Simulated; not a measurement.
Crystal: CaZn.

```
Zn Ca
1.0
     3.91817    0.00000    0.00000
    -1.95909    3.39323    0.00000
     0.00000    0.00000    4.33063
Zn Ca
1 1
Direct
  0.66667 0.33333 0.50000
  0.00000 0.00000 0.00000
```

The cell comes from a database or a generator and needn't be the stable form of this composition.

| Item | Value |
| --- | --- |
| Program | unnamed code |
| Task | relaxation of cell and atoms |
| Functional | r2SCAN |
| Potentials or basis | built-in PAW |
| Cutoff | 500 eV (not typed: the program's choice for these potentials) |
| k mesh | 8 × 8 × 6 |
| Occupations | fermi-dirac, width 0.05 eV |
| Spin | no spin polarisation |

At the start: volume 28.79 Å³/atom.

Task: Where does the relaxation end?

Result: It ends after 6 steps and the volume is 28.12 Å³/atom (-2.3 %); space group P-6m2 (No. 187, to 0.05 Å).

Step by step:
```
step  energy change (eV)  largest force (eV/Å)  volume (Å³)
   1              0.0000                0.0000        57.58
   2             -0.0142                0.0000        56.46
   3             -0.0372                0.0000        55.35
   4             -0.0390                0.0000        56.02
   5             -0.0391                0.0000        56.23
   6             -0.0391                0.0000        56.23
```

Final structure:
```xyz
2
Lattice="4.0294 0.0000 0.0000 -2.0147 3.4895 0.0000 0.0000 0.0000 3.9995" Properties=species:S:1:pos:R:3 pbc="T T T"
Zn    2.0147    1.1632    1.9997
Ca    0.0000    0.0000    0.0000
```

Caveat: the plane-wave basis is chosen anew once the cell has moved, so the energies of steps on either side of that aren't comparable; the PAW data sets come from PBE, with cores solved anew for the run's functional, which leaves a small shift of forces and pressure.

Time and hardware: the r2SCAN cell relaxation behind this (2 atoms in its input) took 41 s on 2 threads of Arm Neoverse V1, with a peak memory of 0.48 GiB. Command: `dft run input.yaml --threads 2 --pin off --max-ram 5632MiB --backend cpu --events-out ev --progress --plain --runs-dir out`. The host was shared, and the program was a development build.
